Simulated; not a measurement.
Crystal: SrZn2Ge2.

```xyz
5
Lattice="-2.1949 2.1949 5.2625 2.1949 -2.1949 5.2625 2.1949 2.1949 -5.2625" Properties=species:S:1:pos:R:3 pbc="T T T"
Sr    0.0000    0.0000    0.0000
Ge    0.0000    0.0000    3.9951
Ge    0.0000    0.0000    6.5299
Zn    0.0000    2.1949    2.6312
Zn    2.1949    0.0000    2.6312
```

The cell comes from a database or a generator and needn't be the stable form of this composition.

```yaml
Program: an electronic-structure code
Task: single point
Functional: PBE
Potentials_or_basis: built-in PAW
Cutoff: "420 eV (not typed: the program's choice for these potentials)"
k_mesh: 9 × 9 × 9
Occupations: fermi-dirac, width 0.05 eV
Spin: no spin polarisation
```

On this cell: pressure 2.0 GPa; largest force 0.013 eV/Å; band gap on the k mesh none (metal or under the smearing width).

The same run follows on a disturbed copy (atoms moved at random, drawn with an rms of 0.05 Å):

```
Sr Ge Zn
1.0
    -2.19492    2.19492    5.26249
     2.19492   -2.19492    5.26249
     2.19492    2.19492   -5.26249
Sr Ge Zn
1 2 2
Cartesian
  0.0242 -0.0309 -0.0021
  -0.0114 0.0177 3.9867
  0.0510 -0.0140 6.5433
  0.0125 2.1741 2.5827
  2.1686 0.0012 2.6156
```

What does the disturbed cell give?

The energy (extrapolated to zero smearing) moves by +3.3 meV/atom; pressure 2.1 GPa; largest force 0.330 eV/Å; band gap on the k mesh none (metal or under the smearing width).

Forces on the atoms (eV/Å):
```
Sr  -0.033  0.097 -0.090
Ge  -0.052 -0.177  0.039
Ge  -0.124  0.041 -0.304
Zn   0.167  0.147  0.237
Zn   0.041 -0.108  0.118
```

Stress tensor (GPa, compression positive):
```
 2.24  0.00 -0.10
 0.00  2.01 -0.08
-0.10 -0.08  2.16
```

Run times: of two timed runs behind this (PBE single point; inputs of 5 atoms), the shorter took 13 s of wall time and the longer 73 s, on 2 threads of Arm Neoverse V1. Launch command: `dft run input.yaml --threads 2 --pin off --max-ram 5120MiB --backend cpu --events-out ev --progress --plain --runs-dir out`. The hosts were shared, so the times are rough. The program was a development build.
